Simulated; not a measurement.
Runs of the program on SiNi3. Symmetry: Pm-3m, No. 221, cubic system. The conventional cell has a = 3.542 Å, b = 3.542 Å, c = 3.542 Å, α = 90.00°, β = 90.00°, γ = 90.00°. Ni (site symmetry 4/mmm) is surrounded by 8 Ni at 2.50 Å and 4 Si at 2.50 Å. Si (site symmetry m-3m) has 12 Ni at 2.50 Å as nearest neighbours.

```csv
level,pressure (GPa),moment (μB)
r2SCAN,(a),0.18
PBEsol,-14.1,0.00
LDA,-20.2,0.00
PBE,(b),0.00
```

Alike in all rows: task band structure; potentials or basis all-electron LAPW, scalar-relativistic; spin collinear, ferromagnetic start; cell as given; k mesh 8 × 8 × 8; cutoff (eV) 283; smearing fermi-dirac 0.05 eV; basis error allowed 0.002 eV/atom.

Estimate the missing entries.

(a) -13.6; (b) -6.0.

Caveats: the starting moments weren't kept.

Time and hardware: 4 timed runs behind this (inputs of 4 atoms) needed 16 to 27 s of wall time each, on 4 threads of Intel Xeon Platinum 8488C (Sapphire Rapids). The hosts were shared, and the program was a development build.
